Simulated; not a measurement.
Crystal: CrN.

```
Cr N
1.0
     2.93230    0.00000    0.00000
     0.00000    2.93230    0.00000
     0.00000    0.00000    4.13465
Cr N
2 2
Direct
  0.50000 0.00000 0.26988
  0.00000 0.50000 0.73012
  0.00000 0.50000 0.23500
  0.50000 0.00000 0.76501
```

The cell is a database's computed one.

A run of the program on this cell left the log below. Logs are shortened: lines on timing, memory, paths and dates and some standing lists are left out, and cuts for length are marked.

```text
Warning: output.stress: scf.convergence.dr2_threshold = 1e-7 eV (the SCF's general default) is looser than the 4e-10 eV advised for a printed stress (1e-10 eV for each atom of the cell: 4). What an SCF threshold leaves in a stress goes as its square root, and in the free energy as the threshold itself, and one threshold admits the most on a small cell: of the crystals measured, under no hybrid functional and no lock of the moments, on runs that ended without the residual-converged pass, on stresses that held no estimate of that error, the worst erred by over 100 MPa in a component at 1e-7 eV an atom and by under 5 at 1e-10. Set scf.convergence.dr2_threshold to 4e-10 eV or tighter. The threshold is an SCF's pass mark: one that does not reach it within its budget of iterations ends unconverged, or closes short of it on a stop that the run arms, and scf.convergence.dr2_threshold's page says what that costs each kind of run
Warning: RAYON_NUM_THREADS=2 ignored (pool sized by the plan → 2); use --threads N
Engine: dft, x86_64-unknown-linux-gnu
Pseudopotentials: kind: paw
Pseudopotential: Cr, paw, valence charge 14, recommended cutoff 420 eV (normal), Cr.paw
Pseudopotential: N, paw, valence charge 5, recommended cutoff 420 eV (normal), N.paw
Functional definition: PBEsol
  exchange = pbesol_x
  correlation = pbesol_c
Crystal: 4 atoms, lattice volume = 35.551 Å³
Basis set: ecut = 420 eV, 673 PW (Γ), exchange–correlation on 40×40×60 points (8 copies of the dense FFT grid, shifted against one another)
Bands: 27, of which v1, the nominal top of the filled ones, is band 19 counted from 1 (18 counted from 0)
Symmetry: 16 space group operations
Space group: P4/nmm (ITA 129), of the structure as read, at distance tolerance 3.3e-5 Å
Magnetic group: BNS 129.411 (UNI 1071), of the structure as read, at distance tolerance 3.3e-5 Å
k-points: 60 of 384
Non-local potential: Cr, projectors of the file, l = 0: 3, l = 1: 2, l = 2: 3, l = 3: 1
Non-local potential: N, projectors of the file, l = 0: 2, l = 1: 2, l = 2: 1
PAW form: soft (Blöchl's): semilocal exchange-correlation on the pseudo side does not see the compensation charge
PAW frozen core: Cr, regenerated for the run's functional, and the local potential with it (the file was generated under x = pbe(κ = 0.804, μ = 0.2195149727645171), c = pbe(β = 0.06672455060314922))
PAW frozen core: N, regenerated for the run's functional, and the local potential with it (the file was generated under x = pbe(κ = 0.804, μ = 0.2195149727645171), c = pbe(β = 0.06672455060314922))
PAW one-centre angular grid: Cr, 590 points (default); XC on 64 Gauss nodes
PAW one-centre angular grid: N, 110 points (default); XC on 64 Gauss nodes
[... 27 lines left out ...]
E sigma→0 (E₀):  -7456.605209 eV
Entropy (-TS):   -0.013422 eV (-3.355 meV/atom)
Fermi energy:    16.383482 (↑ 17.458966, ↓ 15.307998) eV
--- Per-component energies (eV) ---
  E_band       = -280.207594
  E_kinetic    = 946.511159
  E_local      = -2810.586154  (includes V_loc(G=0)·N_el)
  E_nonlocal   = 258.711099
  E_hartree    = 1175.742132
  E_xc         = -395.593179
  E_vxc        = -506.329891  (∫ρ·V_xc dr)
  E_paw        = -2583.238355  (= ΣΔE_a)
  E_vpaw       = -519.997820  (= ΣTr[D̂ρ^β])
  E_aug_tail   = 0.000735  (compensation charges beyond the density's cutoff)
  E_ewald      = -4048.522132
  E_core_change = 0.376197  (= ΣΔE_core)
  E_smearing   = -0.013422  (= −TS)
  E_closure    = -0.000000  (closes the sum)
  Σ components = -7456.611919   (vs F -7456.611919, Δ=0.00e0)
--- Forces (eV/Å), atoms counted from 1 ---
  atom   1  Cr     0.00000000     0.00000000    -1.25213969
  atom   2  Cr     0.00000000     0.00000000     1.25213969
  atom   3  N      0.00000000     0.00000000     0.42263386
  atom   4  N      0.00000000     0.00000000    -0.42263386
  max |Σ_I F_I| component: 2.22e-16 eV/Å
--- Stress (GPa, compression-positive) ---
        3.128269       0.000000       0.000000
        0.000000       3.128269       0.000000
        0.000000       0.000000       1.646388
  P = ⅓ Tr σ = 2.6343 GPa (26.343 kbar)
--- Band table (eV; the first three rows and the last of 120) ---
  k-point 0 ↑: bands = ["-55.7596", "-55.7041", "-27.3713", "-27.2174", "-27.2174", "-27.1256", "-27.1103", "-27.1103", "-0.4252", "1.7310", "10.4819", "12.8138", "13.7986", "13.7986", "14.7059", "14.7059", "14.7351", "15.3575", "15.3575", "15.4439", "15.8683", "15.9953", "16.7394", "17.0505", "17.0505", "18.6856", "22.5491"]
  k-point 1 ↑: bands = ["-55.7568", "-55.7069", "-27.3573", "-27.2118", "-27.2118", "-27.1420", "-27.1158", "-27.1158", "-0.2461", "1.6642", "10.2947", "12.9157", "13.6483", "13.6483", "13.7827", "14.3397", "14.3397", "14.5998", "15.8459", "15.8459", "15.9151", "16.6871", "17.2287", "17.2287", "17.3193", "19.0087", "23.1165"]
  k-point 2 ↑: bands = ["-55.7498", "-55.7139", "-27.3197", "-27.1981", "-27.1981", "-27.1842", "-27.1295", "-27.1295", "0.2337", "1.4004", "10.1245", "12.0748", "13.1891", "13.3848", "13.3848", "13.9833", "13.9833", "14.2602", "16.0355", "16.4438", "16.4438", "16.5556", "17.5603", "17.5603", "18.1974", "19.5051", "24.5252"]
  k-point 59 ↓: bands = ["-52.7772", "-52.7772", "-24.4510", "-24.4510", "-24.3720", "-24.3720", "-24.3704", "-24.3704", "2.3430", "2.3430", "11.3601", "11.3601", "12.0011", "12.0011", "12.0983", "12.0983", "18.0570", "18.0570", "19.7360", "19.7360", "20.0179", "20.0179", "20.1095", "20.1095", "20.8816", "20.8816", "29.5320"]
```

Problem. What input gives this log?

Solution. Single point with PBEsol, collinear spin, ferromagnetic start. The files as run (others can give the same):

input.yaml
```yaml
crystal:
  lattice:
    - [2.9323028812, 0.0, 0.0]
    - [0.0, 2.9323028812, 0.0]
    - [0.0, 0.0, 4.134653]
  atoms:
    - { symbol: Cr, position: [0.5, 0.0, 0.26988], spin: 3.0 }
    - { symbol: Cr, position: [0.0, 0.5, 0.73012], spin: 3.0 }
    - { symbol: "N", position: [0.0, 0.5, 0.234995] }
    - { symbol: "N", position: [0.5, 0.0, 0.765005] }
hamiltonian:
  xc: pbesol
  pseudopotentials: { kind: paw }
magnetization:
  spin_polarized: true
  initial_magnetization: 6.0
  spin_locking: { lock_magnetization: hard }
kpoints:
  mp_grid: { grid: [8, 8, 6] }
scf:
  occupations: { method: fermi_dirac, width: 0.05 }
  lower_state_search: "off"
output:
  forces: true
  stress: true
  eigenvalues: true
```

Potentials or basis: built-in PAW.
Launch:
```bash
$ dft run input.yaml --threads 2 --pin off --max-ram 5632MiB --backend cpu --events-out ev --progress --plain --runs-dir out
```

Caveat: the pressure holds a Pulay correction of +0.6 GPa for the finite cutoff; the total moment is fixed, so each spin has its own Fermi level; only a ferromagnetic start was run, and an antiferromagnetic order may lie lower in energy; the PAW data sets come from PBE, with cores solved anew for the run's functional, which leaves a small shift of forces and pressure; forces of over 1 eV/Å show positions far from the minimum, so gaps and moduli don't describe the material at rest; the thresholds are loose for stress.

The PBEsol single point behind this (4 atoms in its input) needed 3.4 s (wall time) on 2 threads of Intel Xeon Platinum 8259CL (Skylake/Cascade Lake), with a peak memory of 0.4 GiB. The host was shared, and the program was a development build.
